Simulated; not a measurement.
# Band structure of TeRh

```
Te Rh
1.0
     3.99000    0.00000    0.00000
    -1.99500    3.45544    0.00000
     0.00000    0.00000    5.66000
Te Rh
2 2
Cartesian
  0.0000 2.3036 1.4150
  1.9950 1.1518 4.2450
  0.0000 0.0000 0.0000
  0.0000 0.0000 2.8300
```

Atom numbers follow the list: Te1, Te2, Rh3, Rh4.

The geometry is COD entry 9008916, unchecked; take it as a test cell.

No spin–orbit coupling, which matters for the heavy atoms here.

These are results of an electronic-structure code, DFT, PBE, all-electron LAPW, scalar-relativistic, not measurements.

Numerical set-up: a Γ-centred 10×10×6 k mesh, Fermi–Dirac smearing of 0.03 eV, basis error target 1 meV/atom, no spin polarisation.

Points in fractions of the reciprocal vectors of this cell: Γ (0, 0, 0), M (0.5, 0, 0), K (0.333, 0.333, 0), A (0, 0, 0.5), L (0.5, 0, 0.5), H (0.333, 0.333, 0.5). The path joins them by straight lines in the order Γ–M–K–Γ–A–L–H–A–L; legs that retrace an earlier one aren't tabulated. Energies are in eV from the Fermi level.

Is there a gap?

none: bands cross the Fermi level, a metal.

List the levels between -14 and 7 eV at the symmetry points.


Γ: -11.46, -7.07, -5.49 (×2), -4.20, -3.21 (×2), -2.65 (×2), -1.33 (×2), -0.97 (×2), 0.44, 0.90, 2.58, 3.10 (×2), 4.69, 5.53 (×2)
M: -12.26, -12.20, -7.06, -5.28, -4.99, -4.38, -4.15 (×2), -3.46, -2.24 (×2), -2.01, -1.65, -1.29, -1.28, -0.28, 2.00, 3.30, 4.21, 4.92, 5.29, 5.98
K: -12.09 (×2), -6.74, -5.89 (×2), -4.53 (×2), -3.32, -3.15, -2.15 (×2), -1.45 (×2), -1.44, -0.34 (×2), 0.51 (×2), 3.72
A: -13.09 (×2), -4.52 (×4), -4.44 (×2), -2.51 (×4), -1.34 (×2), 1.73 (×4), 5.03 (×2), 6.71 (×4)
L: -12.17 (×2), -6.68 (×2), -4.59 (×2), -4.02 (×2), -2.57 (×2), -1.98 (×2), -1.83 (×2), 0.29 (×2), 1.53 (×2), 3.69 (×2), 7.00 (×2)
H: -12.06 (×2), -6.14 (×2), -5.33 (×2), -4.35 (×2), -2.36 (×2), -2.35 (×2), -1.34 (×2), -1.08 (×2), 2.98 (×2), 5.57 (×2), 6.39 (×2)

The run behind this (4 atoms in its input) needed 96 s (wall time) on one thread (processor not recorded). The program was a development build.
